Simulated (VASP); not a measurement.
The system is TlF.

```xyz
2
Lattice="-1.8855 1.8855 3.0575 1.8855 -1.8855 3.0575 1.8855 1.8855 -3.0575" Properties=species:S:1:pos:R:3 pbc="T T T"
Tl    0.0000    0.0000    0.0000
F     0.0000    0.0000    3.0575
```

Base run:

- Program: VASP 6.6.1
- Functional: PBEsol
- Potentials or basis: VASP PAW PBE potentials, release 64 (Tl_d, F)
- Cutoff: 520 eV
- k mesh: 10 × 10 × 10
- Occupations: fermi-dirac, width 0.02 eV
- Spin: no spin polarisation

Its results: band gap on the k mesh 1.85 eV, direct; pressure 0.2 GPa.

Q: The run is repeated on the same cell with these changes: functional from PBEsol to PBE; further incar settings from ALGO = Fast; EDIFF = 1e-06; NBANDS = 17 to ALGO = Normal; EDIFF = 1e-08; NBANDS = 17. What comes out?

A: Band gap on the k mesh 1.97 eV, direct; pressure 3.2 GPa.

Caveats: spin-orbit coupling is left out, which as a rule narrows the gap of such compounds by several tenths of an eV; the PAW data sets were made with another functional, which shifts forces and pressure a little (some runs).

A k mesh can miss the band edges.

Time and hardware: of two timed runs behind this (inputs of 2 atoms), the shorter took 51 s of wall time and the longer 52 s, on one MPI rank of AMD EPYC 9R45 (Zen 5). Of these: PBEsol single point, 51 s. Launch command: `mpirun -np 1 vasp_std > vasp.out`. The hosts were shared, so the times are rough.
